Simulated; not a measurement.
# GeTe: relaxation

Where does the structure settle? Runs: cell and atoms relaxed (PAW).

Computed with an electronic-structure code (DFT PBEsol, frozen-core PAW, scalar-relativistic unless said, unless a step's input says otherwise).

## 1. The structure to begin with

Symmetry: R3m, No. 160, trigonal system. Conventional cell: a = 4.189 Å, b = 4.189 Å, c = 11.037 Å, α = 90.00°, β = 90.00°, γ = 120.00°. Ge (site symmetry 3m) is surrounded by 3 Te at 2.81 Å. Te (site symmetry 3m) is surrounded by 3 Ge at 2.81 Å.

Structure file:

```
CELL_PARAMETERS angstrom
2.09449 1.20926 3.67903
-2.09449 1.20926 3.67903
0.00000 -2.41851 3.67903
ATOMIC_POSITIONS crystal
Ge 0.00778 0.00778 0.00778
Te 0.47122 0.47122 0.47122
```

Cartesian axes are those of the input's lattice vectors. The structure comes from a database and needn't be the usual phase.

## 2. Cell and atoms relaxed, PAW

Contents of input.yaml:

```yaml
crystal:
  lattice:
    - [2.09449339721, 1.20925632669, 3.6790257848]
    - [-2.09449339721, 1.20925632669, 3.6790257848]
    - [0.0, -2.41851265339, 3.6790257848]
  atoms:
    - { symbol: Ge, position: [0.00777681, 0.00777681, 0.00777681] }
    - { symbol: Te, position: [0.47122319, 0.47122319, 0.47122319] }
kpoints:
  mp_grid: { grid: [10, 10, 10] }
scf:
  occupations: { method: fermi_dirac, width: 0.08 }
hamiltonian:
  xc: pbesol
  pseudopotentials: { kind: paw }
relax:
  f_tol: 0.002
  max_steps: 80
  cell: {}
output:
  forces: true
  stress: true
```

The run is started by

```
> dft run input.yaml --threads 1 --pin off --max-ram 3072MiB --backend cpu --events-out ev --progress --plain --runs-dir out
```

Log:

```text
Engine: dft
Pseudopotentials: kind: paw
Pseudopotential: Ge, paw, valence charge 14, recommended cutoff 420 eV (normal), Ge.paw
Pseudopotential: Te, paw, valence charge 16, recommended cutoff 420 eV (normal), Te.paw
Functional definition: PBEsol
  exchange = pbesol_x
  correlation = pbesol_c
Crystal: 2 atoms, lattice volume = 55.909 Å³
Basis set: ecut = 420 eV, 1087 PW (Γ), exchange–correlation on 60×60×60 points (8 copies of the dense FFT grid, shifted against one another)
Bands: 19, of which v1, the nominal top of the filled ones, is band 15 counted from 1 (14 counted from 0)
Symmetry: 6 space group operations
Space group: R3m (ITA 160), of the structure as read, at distance tolerance 3.8e-5 Å
k-points: 116 of 1000 (time reversal used)
Non-local potential: Ge, projectors of the file, l = 0: 2, l = 1: 2, l = 2: 3, l = 3: 1
Non-local potential: Te, projectors of the file, l = 0: 2, l = 1: 2, l = 2: 2, l = 3: 2
PAW form: soft (Blöchl's): semilocal exchange-correlation on the pseudo side does not see the compensation charge
PAW frozen core: Ge, regenerated for the run's functional, and the local potential with it (the file was generated under x = pbe(κ = 0.804, μ = 0.2195149727645171), c = pbe(β = 0.06672455060314922))
PAW frozen core: Te, regenerated for the run's functional, and the local potential with it (the file was generated under x = pbe(κ = 0.804, μ = 0.2195149727645171), c = pbe(β = 0.06672455060314922))
PAW one-centre angular grid: Ge, 590 points (default); XC on 64 Gauss nodes
PAW one-centre angular grid: Te, 590 points (default); XC on 64 Gauss nodes
Initial density: superposition of atomic densities (neutral atoms: chi_scale 0, normalization atom), corrected by the library's trained network
Initial wavefunctions: pseudopotential atomic-orbital guess
Functional: x = pbesol(κ = 0.804, μ = 0.12345679012345678), c = pbesol(β = 0.046)
SCF iter   1: F=—  HF=-11155.174253 eV  |F-HF|=—  |Δ(HF+E_count)|=         —  Δρ=2.38e-3  dr2=4.37e-3  ethr=1.77e-3  ⟨swp⟩=5.9  Hψ=11048  notcnv=0
preconditioner: auto → none  [insulator: Δε(μ)=0.523 eV  Ē_g=9.067 eV  σ=0.080 eV  W_gap=0.91  n_scr=14 (ndim 8)  ℏωp=15.7 eV  f_vac=0.009  D(μ)=0.01/eV (n_scr^D=0)  ε∞_Penn≈4.0]
SCF iter   2: F=—  HF=-11155.171633 eV  |F-HF|=—  |Δ(HF+E_count)|=   2.62e-3  Δρ=9.07e-4  dr2=4.86e-4  ethr=1.46e-5  ⟨swp⟩=2.0  Hψ=4340  notcnv=0
SCF iter   3: F=—  HF=-11155.171600 eV  |F-HF|=—  |Δ(HF+E_count)|=   3.29e-5  Δρ=4.00e-4  dr2=7.46e-5  ethr=1.62e-6  ⟨swp⟩=3.0  Hψ=4003  notcnv=0
SCF iter   4: F=—  HF=-11155.171613 eV  |F-HF|=—  |Δ(HF+E_count)|=   1.36e-5  Δρ=8.82e-5  dr2=4.00e-6  ethr=2.49e-7  ⟨swp⟩=2.0  Hψ=2528  notcnv=0
SCF iter   5: F=—  HF=-11155.171614 eV  |F-HF|=—  |Δ(HF+E_count)|=   7.12e-7  Δρ=1.62e-5  dr2=1.19e-7  ethr=1.33e-8  ⟨swp⟩=2.6  Hψ=3349  notcnv=0
SCF iter   6: F=-11155.171614 eV  HF=-11155.171614 eV  |F-HF|=1.20e-8  |Δ(HF+E_count)|=   2.15e-8  Δρ=5.63e-6  dr2=9.55e-9  ethr=3.33e-10  ⟨swp⟩=5.0  Hψ=7624  notcnv=0
SCF 1 converged in 6 iterations: F = -11155.171614 eV  dr2 = 9.55e-9
relax step   1: F+E_penalty+E_count = -11155.17161403 eV  Δ(F+E_penalty+E_count) = +0.000e0 eV  max|allowed force component| = 1.501e-1 eV/Å  Δτ_max = 0.0000 Å  P = -1.618 GPa  Ω = 55.909 Å³  (6 SCF iters, dr2 threshold 1.00e-7 eV, accepted)
Crystal: 2 atoms, lattice volume = 52.304 Å³
Basis set: ecut = 420 eV, 1007 PW (Γ), exchange–correlation on 60×60×60 points (8 copies of the dense FFT grid, shifted against one another)
Initial density: handed on by an earlier stage of this run
Initial wavefunctions: those handed on with the density
iter 1 solved again at ethr=8.21e-6 eV; its pass at ethr=3.10e-3 eV (dr2=2.46e-3 eV) is discarded
SCF iter   1: F=—  HF=-11155.197811 eV  |F-HF|=—  |Δ(HF+E_count)|=         —  Δρ=2.40e-3  dr2=2.51e-3  ethr=8.21e-6  ⟨swp⟩=2.0  Hψ=14134  notcnv=0
preconditioner: auto → none  [insulator: Δε(μ)=0.330 eV  Ē_g=9.324 eV  σ=0.080 eV  W_gap=0.76  n_scr=14 (ndim 8)  ℏωp=16.2 eV  f_vac=0.001  D(μ)=0.05/eV (n_scr^D=0)  ε∞_Penn≈4.0]
SCF iter   2: F=—  HF=-11155.197421 eV  |F-HF|=—  |Δ(HF+E_count)|=   3.90e-4  Δρ=1.09e-3  dr2=4.52e-4  ethr=8.21e-6  ⟨swp⟩=2.1  Hψ=3948  notcnv=0
SCF iter   3: F=—  HF=-11155.197415 eV  |F-HF|=—  |Δ(HF+E_count)|=   6.87e-6  Δρ=2.94e-4  dr2=4.57e-5  ethr=1.51e-6  ⟨swp⟩=2.0  Hψ=2475  notcnv=0
SCF iter   4: F=—  HF=-11155.197407 eV  |F-HF|=—  |Δ(HF+E_count)|=   7.97e-6  Δρ=5.16e-5  dr2=1.02e-6  ethr=1.52e-7  ⟨swp⟩=2.0  Hψ=3943  notcnv=0
iter 5 did not close the SCF: its close was put off for the readings that it lacked (scf_convergence_deferred on its scf_iter line)
SCF iter   5: F=-11155.197407 eV  HF=-11155.197407 eV  |F-HF|=3.19e-8  |Δ(HF+E_count)|=   2.20e-7  Δρ=1.28e-5  dr2=4.73e-8  ethr=3.39e-9  ⟨swp⟩=2.0  Hψ=3949  notcnv=0
SCF iter   6: F=-11155.197407 eV  HF=-11155.197407 eV  |F-HF|=2.03e-9  |Δ(HF+E_count)|=   4.28e-8  Δρ=3.00e-6  dr2=2.37e-9  ethr=1.58e-10  ⟨swp⟩=2.6  Hψ=7419  notcnv=0
SCF 2 converged in 6 iterations: F = -11155.197407 eV  dr2 = 2.37e-9
relax step   2: F+E_penalty+E_count = -11155.19740687 eV  Δ(F+E_penalty+E_count) = -2.579e-2 eV  max|allowed force component| = 4.472e-2 eV/Å  Δτ_max = 0.0512 Å  P = +0.541 GPa  Ω = 52.304 Å³  energy of the carried Pulay correction = +6.115e-4 eV  (6 SCF iters, dr2 threshold 2.00e-7 eV, accepted)
Crystal: 2 atoms, lattice volume = 52.349 Å³
Basis set: ecut = 420 eV, 995 PW (Γ), exchange–correlation on 60×60×60 points (8 copies of the dense FFT grid, shifted against one another)
iter 1 solved again at ethr=1.54e-6 eV; its pass at ethr=3.10e-3 eV (dr2=4.63e-4 eV) is discarded
SCF iter   1: F=—  HF=-11155.203999 eV  |F-HF|=—  |Δ(HF+E_count)|=         —  Δρ=9.03e-4  dr2=4.80e-4  ethr=1.54e-6  ⟨swp⟩=1.8  Hψ=14495  notcnv=0
preconditioner: auto → none  [insulator: Δε(μ)=0.478 eV  Ē_g=9.316 eV  σ=0.080 eV  W_gap=0.89  n_scr=14 (ndim 8)  ℏωp=16.2 eV  f_vac=0.002  D(μ)=0.02/eV (n_scr^D=0)  ε∞_Penn≈4.0]
SCF iter   2: F=—  HF=-11155.203910 eV  |F-HF|=—  |Δ(HF+E_count)|=   8.85e-5  Δρ=4.26e-4  dr2=1.04e-4  ethr=1.54e-6  ⟨swp⟩=1.0  Hψ=2205  notcnv=0
SCF iter   3: F=—  HF=-11155.203893 eV  |F-HF|=—  |Δ(HF+E_count)|=   1.71e-5  Δρ=5.86e-5  dr2=8.58e-7  ethr=3.46e-7  ⟨swp⟩=2.0  Hψ=2669  notcnv=0
iter 4 did not close the SCF: its close was put off for the readings that it lacked (scf_convergence_deferred on its scf_iter line)
SCF iter   4: F=-11155.203893 eV  HF=-11155.203893 eV  |F-HF|=2.11e-9  |Δ(HF+E_count)|=   2.83e-7  Δρ=2.47e-5  dr2=1.46e-7  ethr=2.86e-9  ⟨swp⟩=2.1  Hψ=3485  notcnv=0
iter 5 did not close the SCF: its close was put off for the readings that it lacked (scf_convergence_deferred on its scf_iter line)
SCF iter   5: F=-11155.203893 eV  HF=-11155.203893 eV  |F-HF|=3.84e-9  |Δ(HF+E_count)|=   4.73e-8  Δρ=5.56e-6  dr2=1.50e-8  ethr=4.87e-10  ⟨swp⟩=2.0  Hψ=3576  notcnv=0
SCF iter   6: F=-11155.203893 eV  HF=-11155.203893 eV  |F-HF|=8.99e-10  |Δ(HF+E_count)|=   2.15e-9  Δρ=1.42e-6  dr2=1.69e-9  ethr=5.01e-11  ⟨swp⟩=2.0  Hψ=7364  notcnv=0
SCF 3 converged in 6 iterations: F = -11155.203893 eV  dr2 = 1.69e-9
relax step   3: F+E_penalty+E_count = -11155.20389269 eV  Δ(F+E_penalty+E_count) = -6.486e-3 eV  max|allowed force component| = 3.306e-2 eV/Å  Δτ_max = 0.0092 Å  P = +0.225 GPa  Ω = 52.349 Å³  energy of the carried Pulay correction = +6.037e-4 eV  (6 SCF iters, dr2 threshold 2.00e-7 eV, accepted)
Crystal: 2 atoms, lattice volume = 53.033 Å³
Basis set: ecut = 420 eV, 1001 PW (Γ), exchange–correlation on 60×60×60 points (8 copies of the dense FFT grid, shifted against one another)
iter 1 solved again at ethr=3.72e-5 eV; its pass at ethr=3.10e-3 eV (dr2=1.12e-2 eV) is discarded
SCF iter   1: F=—  HF=-11155.189949 eV  |F-HF|=—  |Δ(HF+E_count)|=         —  Δρ=4.17e-3  dr2=1.14e-2  ethr=3.72e-5  ⟨swp⟩=1.9  Hψ=13257  notcnv=0
preconditioner: auto → Kerker (q_TF=auto, 2.481 Å⁻¹)  [metal: Δε(μ)=0.130 eV  Ē_g=9.192 eV  σ=0.080 eV  W_gap=0.38  n_scr=14 (ndim 8)  ℏωp=16.1 eV  f_vac=0.003  D(μ)=0.08/eV (n_scr^D=0)]
SCF iter   2: F=—  HF=-11155.188093 eV  |F-HF|=—  |Δ(HF+E_count)|=   1.86e-3  Δρ=2.53e-3  dr2=4.18e-3  ethr=3.72e-5  ⟨swp⟩=1.0  Hψ=2204  notcnv=0
SCF iter   3: F=—  HF=-11155.187120 eV  |F-HF|=—  |Δ(HF+E_count)|=   9.73e-4  Δρ=4.88e-4  dr2=1.26e-4  ethr=1.39e-5  ⟨swp⟩=2.2  Hψ=2806  notcnv=0
SCF iter   4: F=—  HF=-11155.187074 eV  |F-HF|=—  |Δ(HF+E_count)|=   4.54e-5  Δρ=2.26e-4  dr2=4.12e-5  ethr=4.21e-7  ⟨swp⟩=2.0  Hψ=3330  notcnv=0
SCF iter   5: F=—  HF=-11155.187072 eV  |F-HF|=—  |Δ(HF+E_count)|=   2.58e-6  Δρ=7.70e-5  dr2=5.82e-6  ethr=1.37e-7  ⟨swp⟩=2.4  Hψ=3372  notcnv=0
SCF iter   6: F=—  HF=-11155.187072 eV  |F-HF|=—  |Δ(HF+E_count)|=   1.71e-7  Δρ=2.42e-5  dr2=4.71e-7  ethr=1.94e-8  ⟨swp⟩=2.0  Hψ=2802  notcnv=0
SCF iter   7: F=-11155.187072 eV  HF=-11155.187072 eV  |F-HF|=5.98e-9  |Δ(HF+E_count)|=   1.15e-7  Δρ=8.41e-6  dr2=4.50e-8  ethr=6.67e-10  ⟨swp⟩=5.0  Hψ=7680  notcnv=0
SCF 4 converged in 7 iterations: F = -11155.187072 eV  dr2 = 4.50e-8
relax step   4: F+E_penalty+E_count = -11155.18707178 eV  Δ(F+E_penalty+E_count) = +1.682e-2 eV  max|allowed force component| = 1.871e-1 eV/Å  Δτ_max = 0.0629 Å  P = -1.291 GPa  Ω = 53.033 Å³  energy of the carried Pulay correction = +4.846e-4 eV  (7 SCF iters, dr2 threshold 2.00e-7 eV, rejected (line search))
Crystal: 2 atoms, lattice volume = 52.341 Å³
iter 1 solved again at ethr=2.14e-5 eV; its pass at ethr=3.10e-3 eV (dr2=6.41e-3 eV) is discarded
SCF iter   1: F=—  HF=-11155.206748 eV  |F-HF|=—  |Δ(HF+E_count)|=         —  Δρ=3.14e-3  dr2=6.41e-3  ethr=2.14e-5  ⟨swp⟩=1.0  Hψ=13681  notcnv=0
preconditioner: auto → none  [insulator: Δε(μ)=0.482 eV  Ē_g=9.292 eV  σ=0.080 eV  W_gap=0.89  n_scr=14 (ndim 8)  ℏωp=16.2 eV  f_vac=0.001  D(μ)=0.03/eV (n_scr^D=0)  ε∞_Penn≈4.1]
SCF iter   2: F=—  HF=-11155.205407 eV  |F-HF|=—  |Δ(HF+E_count)|=   1.34e-3  Δρ=1.45e-3  dr2=1.32e-3  ethr=2.14e-5  ⟨swp⟩=1.1  Hψ=2210  notcnv=0
SCF iter   3: F=—  HF=-11155.205134 eV  |F-HF|=—  |Δ(HF+E_count)|=   2.74e-4  Δρ=2.46e-4  dr2=3.65e-5  ethr=4.39e-6  ⟨swp⟩=2.1  Hψ=2584  notcnv=0
```

## 3. The output, continued: cell and atoms relaxed by PAW

The log, continued:

```text
SCF iter   4: F=—  HF=-11155.205122 eV  |F-HF|=—  |Δ(HF+E_count)|=   1.15e-5  Δρ=7.78e-5  dr2=1.65e-6  ethr=1.22e-7  ⟨swp⟩=2.0  Hψ=3371  notcnv=0
SCF iter   5: F=—  HF=-11155.205123 eV  |F-HF|=—  |Δ(HF+E_count)|=   2.00e-7  Δρ=2.81e-5  dr2=2.33e-7  ethr=5.50e-9  ⟨swp⟩=2.0  Hψ=3386  notcnv=0
SCF iter   6: F=—  HF=-11155.205123 eV  |F-HF|=—  |Δ(HF+E_count)|=   1.89e-7  Δρ=6.87e-6  dr2=2.03e-8  ethr=7.77e-10  ⟨swp⟩=2.0  Hψ=3718  notcnv=0
SCF iter   7: F=—  HF=-11155.205123 eV  |F-HF|=—  |Δ(HF+E_count)|=  3.69e-10  Δρ=1.88e-6  dr2=8.98e-10  ethr=6.75e-11  ⟨swp⟩=2.0  Hψ=3944  notcnv=0
SCF iter   8: F=—  HF=-11155.205123 eV  |F-HF|=—  |Δ(HF+E_count)|=  6.24e-10  Δρ=2.75e-7  dr2=2.15e-11  ethr=2.99e-12  ⟨swp⟩=2.0  Hψ=3382  notcnv=0
SCF iter   9: F=-11155.205123 eV  HF=-11155.205123 eV  |F-HF|=0.00e0  |Δ(HF+E_count)|=  1.09e-11  Δρ=3.37e-8  dr2=3.43e-13  ethr=1.00e-12  ⟨swp⟩=6.0  Hψ=9528  notcnv=0
SCF 5 converged in 9 iterations: F = -11155.205123 eV  dr2 = 3.43e-13
relax step   5: F+E_penalty+E_count = -11155.20512273 eV  Δ(F+E_penalty+E_count) = -1.230e-3 eV  max|allowed force component| = 2.307e-2 eV/Å  Δτ_max = 0.0160 Å  P = -0.063 GPa  Ω = 52.341 Å³  energy of the carried Pulay correction = +6.050e-4 eV  (9 SCF iters, accepted)
Crystal: 2 atoms, lattice volume = 52.325 Å³
iter 1 solved again at ethr=5.12e-8 eV; its pass at ethr=3.10e-3 eV (dr2=1.54e-5 eV) is discarded
SCF iter   1: F=—  HF=-11155.205328 eV  |F-HF|=—  |Δ(HF+E_count)|=         —  Δρ=1.58e-4  dr2=1.66e-5  ethr=5.12e-8  ⟨swp⟩=3.0  Hψ=13929  notcnv=0
preconditioner: auto → none  [insulator: Δε(μ)=0.515 eV  Ē_g=9.302 eV  σ=0.080 eV  W_gap=0.91  n_scr=14 (ndim 8)  ℏωp=16.2 eV  f_vac=0.002  D(μ)=0.02/eV (n_scr^D=0)  ε∞_Penn≈4.0]
SCF iter   2: F=—  HF=-11155.205324 eV  |F-HF|=—  |Δ(HF+E_count)|=   3.69e-6  Δρ=7.20e-5  dr2=2.89e-6  ethr=5.12e-8  ⟨swp⟩=2.0  Hψ=2504  notcnv=0
iter 3 did not close the SCF: its close was put off for the readings that it lacked (scf_convergence_deferred on its scf_iter line)
SCF iter   3: F=-11155.205324 eV  HF=-11155.205324 eV  |F-HF|=7.72e-8  |Δ(HF+E_count)|=   4.44e-7  Δρ=1.54e-5  dr2=1.49e-7  ethr=9.62e-9  ⟨swp⟩=2.0  Hψ=2512  notcnv=0
iter 4 did not close the SCF: its close was put off for the readings that it lacked (scf_convergence_deferred on its scf_iter line)
SCF iter   4: F=-11155.205324 eV  HF=-11155.205324 eV  |F-HF|=9.64e-10  |Δ(HF+E_count)|=   1.24e-8  Δρ=3.59e-6  dr2=3.92e-9  ethr=4.97e-10  ⟨swp⟩=3.0  Hψ=4087  notcnv=0
iter 5 did not close the SCF: its close was put off for the readings that it lacked (scf_convergence_deferred on its scf_iter line)
SCF iter   5: F=-11155.205324 eV  HF=-11155.205324 eV  |F-HF|=1.86e-10  |Δ(HF+E_count)|=   1.76e-9  Δρ=1.07e-6  dr2=2.91e-10  ethr=1.31e-11  ⟨swp⟩=2.0  Hψ=3929  notcnv=0
SCF iter   6: F=-11155.205324 eV  HF=-11155.205324 eV  |F-HF|=1.09e-11  |Δ(HF+E_count)|=  2.91e-10  Δρ=2.34e-7  dr2=1.38e-11  ethr=1.00e-12  ⟨swp⟩=1.0  Hψ=6032  notcnv=0
SCF 6 converged in 6 iterations: F = -11155.205324 eV  dr2 = 1.38e-11
relax step   6: F+E_penalty+E_count = -11155.20532375 eV  Δ(F+E_penalty+E_count) = -2.010e-4 eV  max|allowed force component| = 3.448e-3 eV/Å  Δτ_max = 0.0029 Å  P = -0.015 GPa  Ω = 52.325 Å³  energy of the carried Pulay correction = +6.077e-4 eV  (6 SCF iters, dr2 threshold 1.50e-7 eV, accepted)
Crystal: 2 atoms, lattice volume = 52.315 Å³
iter 1 solved again at ethr=1.05e-9 eV; its pass at ethr=3.10e-3 eV (dr2=3.15e-7 eV) is discarded
SCF iter   1: F=—  HF=-11155.205333 eV  |F-HF|=—  |Δ(HF+E_count)|=         —  Δρ=2.02e-5  dr2=3.16e-7  ethr=1.05e-9  ⟨swp⟩=3.0  Hψ=13868  notcnv=0
preconditioner: auto → none  [insulator: Δε(μ)=0.514 eV  Ē_g=9.304 eV  σ=0.080 eV  W_gap=0.91  n_scr=14 (ndim 8)  ℏωp=16.2 eV  f_vac=0.002  D(μ)=0.02/eV (n_scr^D=0)  ε∞_Penn≈4.0]
SCF iter   2: F=—  HF=-11155.205333 eV  |F-HF|=—  |Δ(HF+E_count)|=   1.20e-7  Δρ=9.82e-6  dr2=5.39e-8  ethr=1.05e-9  ⟨swp⟩=1.9  Hψ=2387  notcnv=0
iter 3 did not close the SCF: its close was put off for the readings that it lacked (scf_convergence_deferred on its scf_iter line)
SCF iter   3: F=-11155.205333 eV  HF=-11155.205333 eV  |F-HF|=7.77e-10  |Δ(HF+E_count)|=   2.65e-9  Δρ=2.17e-6  dr2=2.67e-9  ethr=1.80e-10  ⟨swp⟩=2.0  Hψ=2619  notcnv=0
iter 4 did not close the SCF: its close was put off for the readings that it lacked (scf_convergence_deferred on its scf_iter line)
SCF iter   4: F=-11155.205333 eV  HF=-11155.205333 eV  |F-HF|=1.64e-11  |Δ(HF+E_count)|=  1.80e-10  Δρ=4.93e-7  dr2=8.61e-11  ethr=8.92e-12  ⟨swp⟩=2.0  Hψ=2778  notcnv=0
iter 5 did not close the SCF: its close was put off for the readings that it lacked (scf_convergence_deferred on its scf_iter line)
SCF iter   5: F=-11155.205333 eV  HF=-11155.205333 eV  |F-HF|=5.46e-12  |Δ(HF+E_count)|=  4.00e-11  Δρ=1.24e-7  dr2=3.24e-12  ethr=1.00e-12  ⟨swp⟩=1.0  Hψ=2208  notcnv=0
SCF iter   6: F=-11155.205333 eV  HF=-11155.205333 eV  |F-HF|=3.64e-12  |Δ(HF+E_count)|=  3.64e-12  Δρ=2.67e-8  dr2=2.07e-13  ethr=1.00e-12  ⟨swp⟩=2.0  Hψ=5233  notcnv=0
SCF 7 converged in 6 iterations: F = -11155.205333 eV  dr2 = 2.07e-13
relax step   7: F+E_penalty+E_count = -11155.20533327 eV  Δ(F+E_penalty+E_count) = -9.524e-6 eV  max|allowed force component| = 1.920e-4 eV/Å  Δτ_max = 0.0002 Å  P = -0.003 GPa  Ω = 52.315 Å³  energy of the carried Pulay correction = +6.096e-4 eV  (6 SCF iters, dr2 threshold 6.71e-9 eV, accepted)
Initial wavefunctions: pseudopotential atomic-orbital guess (no wavefunctions were taken with the density)
iter 1 solved again at ethr=1.48e-7 eV; its pass at ethr=3.10e-3 eV (dr2=4.43e-5 eV) is discarded
SCF iter   1: F=—  HF=-11155.204716 eV  |F-HF|=—  |Δ(HF+E_count)|=         —  Δρ=5.73e-5  dr2=2.81e-7  ethr=1.48e-7  ⟨swp⟩=3.3  Hψ=16971  notcnv=0
SCF iter   2: F=—  HF=-11155.204716 eV  |F-HF|=—  |Δ(HF+E_count)|=   2.35e-7  Δρ=3.36e-5  dr2=1.66e-7  ethr=9.36e-10  ⟨swp⟩=2.0  Hψ=3951  notcnv=0
SCF iter   3: F=—  HF=-11155.204716 eV  |F-HF|=—  |Δ(HF+E_count)|=   8.40e-8  Δρ=7.51e-6  dr2=5.49e-9  ethr=5.55e-10  ⟨swp⟩=2.0  Hψ=3353  notcnv=0
SCF iter   4: F=—  HF=-11155.204716 eV  |F-HF|=—  |Δ(HF+E_count)|=   3.50e-9  Δρ=1.44e-6  dr2=4.23e-10  ethr=1.83e-11  ⟨swp⟩=2.0  Hψ=3948  notcnv=0
iter 5 did not close the SCF: its close was put off for the readings that it lacked (scf_convergence_deferred on its scf_iter line)
SCF iter   5: F=-11155.204716 eV  HF=-11155.204716 eV  |F-HF|=3.64e-12  |Δ(HF+E_count)|=  8.73e-11  Δρ=1.76e-7  dr2=1.15e-11  ethr=1.41e-12  ⟨swp⟩=2.0  Hψ=3959  notcnv=0
SCF iter   6: F=-11155.204716 eV  HF=-11155.204716 eV  |F-HF|=1.82e-12  |Δ(HF+E_count)|=  1.82e-12  Δρ=5.20e-8  dr2=2.15e-12  ethr=1.00e-12  ⟨swp⟩=5.1  Hψ=9978  notcnv=0
SCF 8 converged in 6 iterations: F = -11155.204716 eV  dr2 = 2.15e-12
relax step   8: F+E_penalty+E_count = -11155.20471590 eV  Δ(F+E_penalty+E_count) = +6.174e-4 eV  max|allowed force component| = 1.374e-4 eV/Å  Δτ_max = 0.0000 Å  P = -0.002 GPa  Ω = 52.315 Å³  stress off target by 8.23e-3 GPa  SCF on the basis re-selected at this cell (its energy is not comparable with the rows above)  (6 SCF iters)
basis re-selected at this cell: Δ(F+E_penalty+E_count) = +6.174e-4 eV, ΔP = +0.001 GPa vs the last step (what re-selecting the basis moved, of the pressure what is left beyond the Pulay correction that the steps carried, after the strain that the cell walked since its last selection, with what the two solves' SCF thresholds leave and, on support functions, any second-order correction that the steps lacked; it is no measure of the basis error at this ecutwfc). This SCF's stress stands 8.23e-3 GPa from its target on what of the cell is left free (relax.cell.stress_tol is 5.00e-2 GPa) and its largest allowed force component is 1.37e-4 eV/Å (relax.f_tol is 2.00e-3 eV/Å): within both
SCF converged after 6 iterations
Free energy (F): -11155.204716 eV
Harris-Foulkes:  -11155.204716 eV  (|F-HF|=1.82e-12)
Internal energy: -11155.203918 eV  (E = F + TS)
E sigma→0 (E₀):  -11155.204317 eV
Entropy (-TS):   -0.000798 eV (-0.399 meV/atom)
Fermi energy:    9.845988 eV
--- Per-component energies (eV) ---
  E_band       = -383.554324
  E_kinetic    = 290.941306
  E_local      = -3472.098077  (includes V_loc(G=0)·N_el)
  E_nonlocal   = 107.849924
  E_hartree    = 1771.626670
  E_xc         = -198.506259
  E_vxc        = -168.940295  (∫ρ·V_xc dr)
  E_paw        = -6558.999674  (= ΣΔE_a)
  E_vpaw       = -684.560666  (= ΣTr[D̂ρ^β])
  E_aug_tail   = 0.000131  (compensation charges beyond the density's cutoff)
  E_ewald      = -3097.310691
  E_core_change = 1.292751  (= ΣΔE_core)
  E_smearing   = -0.000798  (= −TS)
  E_closure    = 0.000000  (closes the sum)
  Σ components = -11155.204716   (vs F -11155.204716, Δ=0.00e0)
--- Forces (eV/Å), atoms counted from 1 ---
  atom   1  Ge    -0.00000000    -0.00000000     0.00013731
  atom   2  Te     0.00000000     0.00000000    -0.00013753
  max |Σ_I F_I| component: 2.20e-7 eV/Å
--- Stress (GPa, compression-positive) ---
        0.001162       0.000000      -0.000000
        0.000000       0.001162       0.000000
       -0.000000       0.000000      -0.008230
  P = ⅓ Tr σ = -0.0020 GPa (-0.020 kbar)
--- Relaxed structure (7 steps of the walk, 6 accepted, 1 SCFs on fresh bases) ---
  F+E_penalty+E_count = -11155.20471590 eV   max|allowed force component| = 1.374e-4 eV/Å   (the final SCF, on the basis selected at the relaxed cell)
  cell:  # Å, volume = 52.3147 Å³
    - [2.0806876382772517, 1.2012855680573176, 3.488345379575585]
    - [-2.0806876382772517, 1.2012855680573176, 3.488345379575585]
    - [1.624539166364425e-33, -2.4025711361193762, 3.4883453795739525]
  atoms:
    - { symbol: Ge, position: [0.0011465762893622263, 0.0011465762893622263, 0.0011465762893622243] }
    - { symbol: Te, position: [0.47785342371063777, 0.47785342371063777, 0.47785342371063794] }
```

Wall time 86 s (1 thread of Arm Neoverse V1, shared host); peak memory 0.44 GiB.

The steps of the relaxation:

| step | energy from step 1 (eV/cell) | largest force component (eV/Å) | pressure (GPa) | volume (Å³) |
| --- | --- | --- | --- | --- |
| 1 | 0.0000 | 0.1501 | -1.62 | 55.91 |
| 2 | -0.0258 | 0.0447 | 0.54 | 52.30 |
| 3 | -0.0323 | 0.0331 | 0.23 | 52.35 |
| 4x | -0.0155 | 0.1871 | -1.29 | 53.03 |
| 5 | -0.0335 | 0.0231 | -0.06 | 52.34 |
| 6 | -0.0337 | 0.0034 | -0.01 | 52.33 |
| 7 | -0.0337 | 0.0002 | 0.00 | 52.31 |
| 8 | -0.0331 | 0.0001 | 0.00 | 52.31 |

Step 1 is the start. Step 8 repeats the geometry before on a plane-wave basis chosen anew for that cell, so the energy can jump there without any move; such jumps are left out of the energy gained. 1 step was tried and not accepted (marked x).

| input's cell | before | after | change |
| --- | --- | --- | --- |
| a (Å) | 4.403 | 4.236 | -3.8 % |
| b (Å) | 4.403 | 4.236 | -3.8 % |
| c (Å) | 4.403 | 4.236 | -3.8 % |
| α (°) | 56.81 | 58.84 | +2.03° |
| β (°) | 56.81 | 58.84 | +2.03° |
| γ (°) | 56.81 | 58.84 | +2.03° |
| volume (Å³/atom) | 27.95 | 26.16 | -6.4 % |

The largest move, 0.07 Å, apart from the change of the cell, is shared by several atoms, Ge1 among them.

## 4. Results

| quantity | value |
| --- | --- |
| cell | a = 4.236 Å, b = 4.236 Å, c = 4.236 Å, α = 58.84°, β = 58.84°, γ = 58.84° |
| volume | 26.157 Å³/atom |

The volume changes by -6.4 %.
